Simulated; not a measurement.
# TiS2 (P-3m1): notebook

The runs below take TiS2 through single point, relaxation of cell and atoms, with PBE, PBE+D3(BJ), PBE+D4.

All numbers are computed with an electronic-structure code; they aren't measurements. Logs are shortened: lines on timing, memory, paths and dates and some standing lists are left out, and cuts for length are marked.

**1. The crystal as given**

It takes space group P-3m1 (No. 164, trigonal). The conventional cell has a = 3.412 Å, b = 3.412 Å, c = 5.695 Å, α = 90.00°, β = 90.00°, γ = 120.00°. Ti (site symmetry -3m) is surrounded by 6 S at 2.43 Å. S (site symmetry 3m) has 3 Ti at 2.43 Å as nearest neighbours.

**2. Single point, PBE**

Input file input.yaml:

```yaml
crystal:
  lattice:
    - [3.412, 0.0, 0.0]
    - [-1.706, 2.9548786777, 0.0]
    - [0.0, 0.0, 5.695]
  atoms:
    - { symbol: Ti, position: [0.0, 0.0, 0.0] }
    - { symbol: S, position: [0.6666666667, 0.3333333333, 0.75] }
    - { symbol: S, position: [0.3333333333, 0.6666666667, 0.25] }
hamiltonian:
  xc: pbe
  pseudopotentials: { kind: paw }
kpoints:
  mp_grid: { grid: [9, 9, 5] }
scf:
  occupations: { method: gaussian, width: 0.028 }
output:
  forces: true
  stress: true
  eigenvalues: true
```

Potentials or basis: built-in PAW.

On the command line:

```sh
$ dft run input.yaml --threads 2 --pin off --max-ram 5632MiB --backend cpu --events-out ev --progress --plain --runs-dir out
```

Standard output:

```text
Warning: RAYON_NUM_THREADS=2 ignored (pool sized by the plan → 2); use --threads N
Engine: dft, x86_64-unknown-linux-gnu
Pseudopotentials: kind: paw
Pseudopotential: Ti, paw, valence charge 12, recommended cutoff 420 eV (normal), Ti.paw
Pseudopotential: S, paw, valence charge 6, recommended cutoff 420 eV (normal), S.paw
Functional definition: PBE
  parameter kappa = 0.804
  parameter beta = 0.06672455060314922
  exchange = pbe_x(kappa = kappa, mu = beta*pi^2/3)
  correlation = pbe_c(beta = beta)
Crystal: 3 atoms, lattice volume = 57.417 Å³
Basis set: ecut = 420 eV, 1123 PW (Γ), exchange–correlation on 48×48×80 points (8 copies of the dense FFT grid, shifted against one another)
Bands: 16, of which v1, the nominal top of the filled ones, is band 12 counted from 1 (11 counted from 0)
Symmetry: 12 space group operations
Space group: P-3m1 (ITA 164), of the structure as read, at distance tolerance 3.9e-5 Å
k-points: 50 of 405
Non-local potential: Ti, projectors of the file, l = 0: 3, l = 1: 2, l = 2: 3, l = 3: 1
Non-local potential: S, projectors of the file, l = 0: 2, l = 1: 2, l = 2: 2
PAW form: soft (Blöchl's): semilocal exchange-correlation on the pseudo side does not see the compensation charge
PAW one-centre angular grid: Ti, 590 points (default); XC on 64 Gauss nodes
PAW one-centre angular grid: S, 110 points (default); XC on 64 Gauss nodes
Initial density: superposition of atomic densities (neutral atoms: chi_scale 0, normalization atom), corrected by the library's trained network
Initial wavefunctions: pseudopotential atomic-orbital guess
Functional: x = pbe(κ = 0.804, μ = 0.2195149727645171), c = pbe(β = 0.06672455060314922)
SCF iter   1: F=—  HF=-4307.663949 eV  |F-HF|=—  |Δ(HF+E_count)|=         —  Δρ=3.90e-3  dr2=1.55e-2  ethr=1.77e-3  ⟨swp⟩=5.2  Hψ=4322  notcnv=0
preconditioner: auto → Kerker (q_TF=auto, 2.359 Å⁻¹)  [metal: Δε(μ)=0.017 eV  Ē_g=7.007 eV  σ=0.028 eV  W_gap=0.30  n_scr=10 (ndim 8)  ℏωp=19.6 eV  f_vac=0.009  D(μ)=0.90/eV (n_scr^D=2)]
SCF iter   2: F=—  HF=-4307.662479 eV  |F-HF|=—  |Δ(HF+E_count)|=   1.47e-3  Δρ=1.91e-3  dr2=3.94e-3  ethr=6.46e-5  ⟨swp⟩=2.0  Hψ=1395  notcnv=0
preconditioner: auto → none  [insulator: Δε(μ)=0.063 eV  Ē_g=6.983 eV  σ=0.028 eV  W_gap=0.54  n_scr=10 (ndim 8)  ℏωp=19.6 eV  f_vac=0.009  D(μ)=0.97/eV (n_scr^D=2)  ε∞_Penn≈8.9]
SCF iter   3: F=—  HF=-4307.662324 eV  |F-HF|=—  |Δ(HF+E_count)|=   1.55e-4  Δρ=1.54e-4  dr2=2.20e-5  ethr=1.64e-5  ⟨swp⟩=2.0  Hψ=884  notcnv=0
SCF iter   4: F=—  HF=-4307.662355 eV  |F-HF|=—  |Δ(HF+E_count)|=   3.03e-5  Δρ=9.43e-5  dr2=1.85e-5  ethr=9.18e-8  ⟨swp⟩=2.3  Hψ=1346  notcnv=0
SCF iter   5: F=—  HF=-4307.662351 eV  |F-HF|=—  |Δ(HF+E_count)|=   4.01e-6  Δρ=2.08e-5  dr2=1.28e-7  ethr=7.71e-8  ⟨swp⟩=2.0  Hψ=1098  notcnv=0
SCF iter   6: F=-4307.662351 eV  HF=-4307.662351 eV  |F-HF|=2.36e-9  |Δ(HF+E_count)|=   2.85e-7  Δρ=2.67e-6  dr2=2.99e-9  ethr=4.17e-10  ⟨swp⟩=5.2  Hψ=3443  notcnv=0
SCF 1 converged in 6 iterations: F = -4307.662351 eV  dr2 = 2.99e-9
SCF converged after 6 iterations
Free energy (F): -4307.662351 eV
Harris-Foulkes:  -4307.662351 eV  (|F-HF|=2.36e-9)
Internal energy: -4307.662022 eV  (E = F + TS)
E sigma→0 (E₀):  -4307.662186 eV
Entropy (-TS):   -0.000329 eV (-0.110 meV/atom)
Fermi energy:    7.797035 eV
--- Per-component energies (eV) ---
  E_band       = -214.821096
  E_kinetic    = 485.010104
  E_local      = -1567.934408  (includes V_loc(G=0)·N_el)
  E_nonlocal   = 62.729187
  E_hartree    = 640.787006
  E_xc         = -292.379608
  E_vxc        = -297.720152  (∫ρ·V_xc dr)
  E_paw        = -2246.772970  (= ΣΔE_a)
  E_vpaw       = -178.478851  (= ΣTr[D̂ρ^β])
  E_aug_tail   = 0.000133  (compensation charges beyond the density's cutoff)
  E_ewald      = -1389.101467
  E_smearing   = -0.000329  (= −TS)
  E_closure    = -0.000000  (closes the sum)
  Σ components = -4307.662351   (vs F -4307.662351, Δ=0.00e0)
--- Forces (eV/Å), atoms counted from 1 ---
  atom   1  Ti    -0.00000000     0.00000000     0.00000000
  atom   2  S     -0.00000000    -0.00000000     0.13320374
  atom   3  S      0.00000000     0.00000000    -0.13320374
  max |Σ_I F_I| component: 1.85e-17 eV/Å
--- Stress (GPa, compression-positive) ---
        0.009708       0.000000       0.000000
        0.000000       0.009708      -0.000000
        0.000000      -0.000000       1.154210
  P = ⅓ Tr σ = 0.3912 GPa (3.912 kbar)
--- Band table (eV; the first three rows and the last of 50) ---
  k-point 0: bands = ["-49.8364", "-26.0651", "-26.0208", "-26.0208", "-5.9531", "-4.2704", "2.4727", "5.0287", "5.0287", "7.7760", "7.8689", "7.8689", "8.2902", "8.2902", "8.7063", "11.2371"]
  k-point 1: bands = ["-49.8364", "-26.0651", "-26.0208", "-26.0208", "-5.8565", "-4.4442", "2.8464", "5.0438", "5.0438", "6.9446", "7.8059", "7.8059", "8.2847", "8.2847", "9.0495", "11.3397"]
  k-point 2: bands = ["-49.8364", "-26.0652", "-26.0208", "-26.0208", "-5.6346", "-4.7828", "3.7256", "5.0690", "5.0690", "5.6798", "7.7090", "7.7090", "8.2743", "8.2743", "9.2696", "11.5066"]
  k-point 49: bands = ["-49.8230", "-26.1091", "-26.1091", "-26.0365", "-4.0706", "-4.0706", "3.4454", "3.4454", "3.9116", "4.8688", "5.5671", "5.5671", "8.9681", "9.2887", "9.2887", "11.3588"]
```

Run time: 0.47 s. Hardware: 2 threads of AMD EPYC 9R45 (Zen 5), shared host; peak memory 0.4 GiB.

What came out:

```yaml
Free_energy: -4307.6624 eV
Pressure: 0.4 GPa
Largest_force: 0.133 eV/Å
Band_gap_on_the_k_mesh: none (metal or under the smearing width)
```

Forces on the atoms (eV/Å):
```
Ti   0.000  0.000  0.000
S    0.000  0.000  0.133
S    0.000  0.000 -0.133
```

Levels at points of the mesh, in eV from the Fermi level:
| k point | band 9 | band 10 | band 11 | band 12 | band 13 | band 14 | band 15 | band 16 |
| --- | --- | --- | --- | --- | --- | --- | --- | --- |
| (0.00, 0.00, 0.00) | -2.77 | -0.02 | 0.07 | 0.07 | 0.49 | 0.49 | 0.91 | 3.44 |

**3. Relaxation of cell and atoms, PBE+D3(BJ)**

Changes to input.yaml since step 2:

```diff
@@ -12,2 +12,3 @@
   pseudopotentials: { kind: paw }
+  dispersion: d3bj
 kpoints:
@@ -15,3 +16,3 @@
 scf:
-  occupations: { method: gaussian, width: 0.028 }
+  occupations: { method: fermi_dirac, width: 0.05 }
 output:
@@ -19,2 +20,9 @@
   stress: true
-  eigenvalues: true
+  write_density: true
+  write_potential: true
+  elf: true
+  volumetric_format: npy
+relax:
+  f_tol: 0.01
+  max_steps: 40
+  cell: { stress_tol: 0.05 }
```

Potentials or basis: built-in PAW.

On the command line:

```sh
$ dft run input.yaml --threads 2 --pin off --max-ram 5632MiB --backend cpu --events-out ev --progress --plain --runs-dir out
```

Standard output:

```text
Warning: RAYON_NUM_THREADS=2 ignored (pool sized by the plan → 2); use --threads N
[... 9 set-up lines as earlier in the session ...]
Crystal: 3 atoms, lattice volume = 57.417 Å³
Basis set: ecut = 420 eV, 1123 PW (Γ), exchange–correlation on 48×48×80 points (8 copies of the dense FFT grid, shifted against one another)
Bands: 16, of which v1, the nominal top of the filled ones, is band 12 counted from 1 (11 counted from 0)
[... 2 set-up lines as earlier in the session ...]
k-points: 50 of 405
[... 5 set-up lines as earlier in the session ...]
[... 86 lines left out ...]
  E_kinetic    = 487.194237
  E_local      = -1467.456724  (includes V_loc(G=0)·N_el)
  E_nonlocal   = 62.966314
  E_hartree    = 600.649238
  E_xc         = -293.162263
  E_vxc        = -298.805595  (∫ρ·V_xc dr)
  E_paw        = -2247.031077  (= ΣΔE_a)
  E_vpaw       = -178.857475  (= ΣTr[D̂ρ^β])
  E_aug_tail   = 0.000136  (compensation charges beyond the density's cutoff)
  E_ewald      = -1450.764458
  E_disp       = -1.233926  (pairwise vdW)
  E_smearing   = -0.005573  (= −TS)
  E_closure    = 0.000000  (closes the sum)
  Σ components = -4308.844098   (vs F -4308.844098, Δ=0.00e0)
--- Forces (eV/Å), atoms counted from 1 ---
  atom   1  Ti     0.00000000    -0.00000000     0.00000000
  atom   2  S      0.00000000    -0.00000000     0.00138238
  atom   3  S      0.00000000     0.00000000    -0.00138238
  max |Σ_I F_I| component: 2.78e-17 eV/Å
--- Stress (GPa, compression-positive) ---
        0.005075       0.000000       0.000000
       -0.000000       0.005075       0.000000
        0.000000       0.000000       0.000215
  P = ⅓ Tr σ = 0.0035 GPa (0.035 kbar)
--- Band table (eV; the first three rows and the last of 50) ---
  k-point 0: bands = ["-48.7813", "-25.0236", "-24.9736", "-24.9736", "-5.3396", "-3.4183", "3.0076", "5.9405", "5.9405", "8.8820", "8.8820", "8.8916", "9.2737", "9.2737", "9.6002", "12.1871"]
  k-point 1: bands = ["-48.7813", "-25.0236", "-24.9736", "-24.9736", "-5.2139", "-3.6556", "3.4586", "5.9632", "5.9632", "7.8899", "8.7854", "8.7854", "9.2656", "9.2656", "10.0507", "12.3390"]
  k-point 2: bands = ["-48.7813", "-25.0238", "-24.9736", "-24.9736", "-4.8910", "-4.1427", "4.5460", "6.0017", "6.0017", "6.4074", "8.6403", "8.6403", "9.2491", "9.2491", "10.2989", "12.5858"]
  k-point 49: bands = ["-48.7644", "-25.0800", "-25.0800", "-24.9883", "-3.2473", "-3.2473", "4.1165", "4.1165", "4.7268", "5.5643", "6.4369", "6.4369", "10.0390", "10.2579", "10.2579", "12.5283"]
--- Relaxed structure (5 steps of the walk, 5 accepted, 1 SCFs on fresh bases) ---
  F+E_penalty+E_count = -4308.84409799 eV   max|allowed force component| = 1.382e-3 eV/Å   (the final SCF, on the basis selected at the relaxed cell)
  cell:  # Å, volume = 53.8173 Å³
    - [3.3572740866340194, 4.5422472644141654e-34, -1.8156576979050688e-17]
    - [-1.6786370433170097, 2.907484646492259, 9.078288489525355e-18]
    - [-3.030530653455815e-17, 1.250948475438866e-32, 5.513377581563364]
  atoms:
    - { symbol: Ti, position: [-2.245206327298188e-34, -1.0614051399278422e-34, 8.249709243378142e-19] }
    - { symbol: S, position: [0.6666666666666666, 0.3333333333333333, 0.7406030476866307] }
    - { symbol: S, position: [0.3333333333333333, 0.6666666666666666, 0.25939695231336923] }
```

v_z.tsv:

```text
# z_ang	v_es[eV]	v_tot[eV]
# format = dft-planar-average/11
# xc	pbe
# density_cutoff_ev	1680
# datasets	Ti=:simpson_from_first_knot:soft	S=:simpson_from_first_knot:soft
# lattice	3.357274087	0.000000000	-0.000000000
# lattice	-1.678637043	2.907484646	0.000000000
# lattice	-0.000000000	0.000000000	5.513377582
# sites	3
# site	22	-0.000000000	-0.000000000	0.000000000
# site	16	1.678637043	0.969161549	4.083224240
# site	16	-0.000000000	1.938323098	1.430153342
0.000000	-9.903546e-1	-1.280143e1
0.137834	-7.619293e-1	-1.258213e1
0.275669	-1.205593e-1	-1.194019e1
0.413503	8.139467e-1	-1.096032e1
0.551338	1.799883e0	-9.864952e0
0.689172	2.403566e0	-9.118532e0
[... 32 lines left out ...]
5.237709	-1.205593e-1	-1.194019e1
5.375543	-7.619293e-1	-1.258213e1
```

It took 2.8 s on 2 threads of AMD EPYC 9R45 (Zen 5), shared host; peak memory 0.44 GiB.

Results:

```
Free energy                            : -4308.8441 eV
Relaxed volume                         : 17.94 Å³/atom
Relaxed cell                           : a = 3.357 Å, b = 3.357 Å, c = 5.513 Å, α = 90.00°, β = 90.00°, γ = 120.00°
Space group after relaxing (to 0.05 Å) : P-3m1 (No. 164)
Energy gained by relaxing              : 9.0 meV/atom
Ionic steps                            : 6
Pressure after relaxing                : 0.0 GPa
Band gap on the k mesh                 : none (metal or under the smearing width)
```

The path:
```tsv
step	energy change (eV)	largest force (eV/Å)	volume (Å³)
1	0.0000	0.1185	57.42
2	-0.0187	0.2533	52.94
3	-0.0265	0.0559	54.14
4	-0.0273	0.0029	53.90
5	-0.0273	0.0015	53.82
6	-0.0271	0.0014	53.82
```

Final structure:
```
Ti S
1.0
     3.35727    0.00000    0.00000
    -1.67864    2.90748    0.00000
     0.00000    0.00000    5.51338
Ti S
1 2
Cartesian
  0.0000 0.0000 0.0000
  1.6786 0.9692 4.0832
  0.0000 1.9383 1.4302
```

Caveat: the plane-wave basis is chosen anew once the cell has moved, so the energies of steps on either side of that aren't comparable; pairwise dispersion overbinds metals, which lowers pressure and volume.

**4. Relaxation of cell and atoms, PBE+D4**

Changes to input.yaml since step 3:

```diff
@@ -12,3 +12,3 @@
   pseudopotentials: { kind: paw }
-  dispersion: d3bj
+  dispersion: d4
 kpoints:
@@ -20,6 +20,2 @@
   stress: true
-  write_density: true
-  write_potential: true
-  elf: true
-  volumetric_format: npy
 relax:
```

On the command line:

```sh
$ dft run input.yaml --threads 2 --pin off --max-ram 5632MiB --backend cpu --events-out ev --progress --plain --runs-dir out
```

Run time: 2.7 s. Hardware: 2 threads of AMD EPYC 9R45 (Zen 5), shared host; peak memory 0.43 GiB.

The run converged. Its results:

```
Free energy                            : -4308.5897 eV
Relaxed volume                         : 18.51 Å³/atom
Relaxed cell                           : a = 3.374 Å, b = 3.374 Å, c = 5.632 Å, α = 90.00°, β = 90.00°, γ = 120.00°
Space group after relaxing (to 0.05 Å) : P-3m1 (No. 164)
Energy gained by relaxing              : 3.4 meV/atom
Ionic steps                            : 6
Pressure after relaxing                : 0.0 GPa
```

Step by step:
```tsv
step	energy change (eV)	largest force (eV/Å)	volume (Å³)
1	0.0000	0.1452	57.42
2	-0.0086	0.1094	55.18
3	-0.0102	0.0201	55.71
4	-0.0103	0.0017	55.60
5	-0.0103	0.0002	55.54
6	-0.0102	0.0002	55.54
```

Final structure:
```
CELL_PARAMETERS angstrom
3.37431 0.00000 0.00000
-1.68716 2.92224 0.00000
0.00000 0.00000 5.63205
ATOMIC_POSITIONS crystal
Ti 0.00000 0.00000 0.00000
S 0.66667 0.33333 0.74686
S 0.33333 0.66667 0.25314
```

Caveat: the plane-wave basis is chosen anew once the cell has moved, so the energies of steps on either side of that aren't comparable.

**5. Overview**

```tsv
task	level	cell	smearing	gap on the mesh (eV)	pressure (GPa)	relaxed volume (Å³/atom)
single point	PBE	as given	gaussian 0.028 eV	none	0.4	-
relaxation of cell and atoms	PBE+D3(BJ)	relaxed	fermi-dirac 0.05 eV	none	0.0	17.94
relaxation of cell and atoms	PBE+D4	relaxed	fermi-dirac 0.05 eV	-	0.0	18.51
```

Alike in all rows: potentials or basis built-in PAW; no spin polarisation; k mesh 9 × 9 × 5; cutoff (eV) 420.

Caveats: the plane-wave basis is chosen anew once the cell has moved, so the energies of steps on either side of that aren't comparable (some runs); pairwise dispersion overbinds metals, which lowers pressure and volume (some runs).

Absolute energies hang on the potentials; compare differences alone.
